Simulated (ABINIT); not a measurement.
Runs of ABINIT 10.8.3 (patched build) on NbB2. It takes space group P6/mmm (No. 191, hexagonal). The conventional cell has a = 3.086 Å, b = 3.086 Å, c = 3.306 Å, α = 90.00°, β = 90.00°, γ = 120.00°. Around Nb (site symmetry 6/mmm) lie 12 B at 2.43 Å. Around B (site symmetry -6m2) lie 3 B at 1.78 Å. 

| task | potentials or basis | cell | k mesh | cutoff (eV) | cell freedom (optcell) | cutoff smearing ecutsm (Ha) | optimiser (ionmov) | force stop (Ha/bohr) | fine-grid cutoff | gap on the mesh (eV) | pressure (GPa) |
| --- | --- | --- | --- | --- | --- | --- | --- | --- | --- | --- | --- |
| single point | SG15 NC PBE v1.2 | as given | 10 × 10 × 8 | 1333 | - | - | - | - | - | none | 3.7 |
| relaxation of cell and atoms | JTH PAW PBE v2.0 | relaxed | 7 × 7 × 6 | 517 | 2 | 0.5 | 2 | 0.0005 | 1034.03 eV | none | 0.0 |
| single point | unnamed-code PAW PBE default generated set, frozen core | as given | 10 × 10 × 8 | 490 | - | - | - | - | 979.61 eV | none | 4.5 |
| single point | unnamed-code NC r2SCAN | as given | 10 × 10 × 8 | 1415 | - | - | - | - | - | none | (a) |
| single point | PseudoDojo NC SR PBE v0.4.1 standard | as given | 10 × 10 × 8 | 1333 | - | - | - | - | - | none | 4.3 |
| single point | JTH PAW PBE v2.0 | as given | 10 × 10 × 8 | 517 | - | - | - | - | 1034.03 eV | none | 4.3 |

Alike in all rows: level r2SCAN; no spin polarisation; smearing fermi-dirac 0.05 eV.

Task: Fill in the values left out.

Result: (a) 5.5.

Caveats: the PAW data sets were made with another functional, which shifts forces and pressure a little (some runs); the atomic spheres overlap (some runs); the potentials were made for another functional, which shifts forces and pressure (some runs); a meta-GGA on potentials with a model core is unreliable (some runs).

A k mesh can miss the band edges, and the runs leave out spin-orbit coupling on Nb.

A gap of «none» marks a metal or a gap under the smearing width.

Wall time of the runs with 3 atoms in the input: r2SCAN single point (5 runs), 23 s to 3.9 min each on 4 MPI ranks of Arm Neoverse V1; r2SCAN cell relaxation, 2.9 min on one thread of Arm Neoverse V2. Launch command of the longest: `mpirun --bind-to none -np 4 abinit run.abi > log 2>&1`. Each time covers all that its run computed. The hosts were shared with other jobs, which can slow a run.
